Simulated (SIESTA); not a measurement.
## SnSeS in SIESTA: convergence with vacuum

Input of the first run (vacuum 6); the others differ in this setting and in those tied to it:

Contents of SnSeS.fdf:

```
SystemName                      SnSeS
SystemLabel                     SnSeS
NumberOfSpecies                 3
NumberOfAtoms                   6
%block ChemicalSpeciesLabel
  1  34 Se
  2  50 Sn
  3  16 S
%endblock ChemicalSpeciesLabel

LatticeConstant                 1.0 Ang
%block LatticeVectors
     3.7602027100     0.0000000000     0.0000000000
    -1.8801013550     3.2564310702     0.0000000000
     0.0000000000     0.0000000000    15.3992000000
%endblock LatticeVectors
AtomicCoordinatesFormat         Fractional
%block AtomicCoordinatesAndAtomicSpecies
     0.0000000000     0.0000000000     0.1948153151  1  Se
     0.3333333300     0.6666666600     0.2981061868  2  Sn
     0.6666666700     0.3333333400     0.3919178136  3  S
     0.0000000000     0.0000000000     0.6080851609  1  Se
     0.3333333300     0.6666666600     0.7113760326  2  Sn
     0.6666666700     0.3333333400     0.8051876594  3  S
%endblock AtomicCoordinatesAndAtomicSpecies

%block kgrid.MonkhorstPack
    6   0   0  0.0
    0   6   0  0.0
    0   0   1  0.0
%endblock kgrid.MonkhorstPack
XC.Functional                   VDW
XC.Authors                      BH
PAO.BasisSize                   DZP
PAO.EnergyShift                 0.003 Ry
Mesh.Cutoff                     500 Ry
OccupationFunction              FD
ElectronicTemperature           0.05 eV
Slab.DipoleCorrection           vacuum
MaxSCFIterations                120
SCF.MustConverge                false
SCF.Mixer.Method                Pulay
SCF.Mixer.Weight                0.25
SCF.Mixer.History               8
SCF.DM.Tolerance                5.0e-05
SCF.H.Tolerance                 1.0e-03 eV
WriteForces                     true
Charge.Mulliken                 end
%block PAO.Basis
  Se 4
  n=4 0 2
    5.129 0.000
  n=4 1 2
    6.762 0.000
  n=3 2 2
    2.662 0.000
  n=4 2 1
    6.762
  Sn 4
  n=5 0 2
    6.393 0.000
  n=5 1 2
    8.756 0.000
  n=4 2 2
    3.767 0.000
  n=5 2 1
    8.756
%endblock PAO.Basis
```

Potentials or basis: PseudoDojo 0.4 standard (PBE files), DZP (energy shift 0.003 Ry; two zetas on semicore shells).

Run with:

```bash
$ siesta SnSeS.fdf > SnSeS.out 2>&1
```

Hardware: 1 thread of Arm Neoverse V2, with other jobs on the host.

Task: The values tried are 6, 8, 10, 12, 15, 20, loosest first. From which on does the energy stay within 1 meV/atom of the tightest run that finished?

Result: From 8 on.

```csv
vacuum,"energy less the tightest run, at zero smearing (meV/atom)",largest force (eV/Å),gap on the mesh (eV),SCF cycles,CPU time (s),peak memory (GiB)
6,-4.33,0.723,1.007,11,120,0.59
8,-0.76,0.754,0.940,12,120,0.61
10,-0.19,0.734,0.940,12,130,0.63
12,-0.13,0.740,0.940,12,130,0.64
15,0.14,0.746,0.940,12,150,0.71
20,0.00,0.759,0.940,12,150,0.73
```

Against the tightest run, the gap on the mesh stays within 0.01 eV from 8 on. Not settled before the last step: the largest force (to 0.005 eV/Å). The tightest run that finished is the yardstick and may itself not be fully converged.

Caveat, for the tightest run too: the potentials were made for another functional, which shifts forces and pressure; spin-orbit coupling is left out, which moves the levels of the heavy elements; the basis of atomic orbitals isn't converged, which shifts pressures, moduli and gaps.
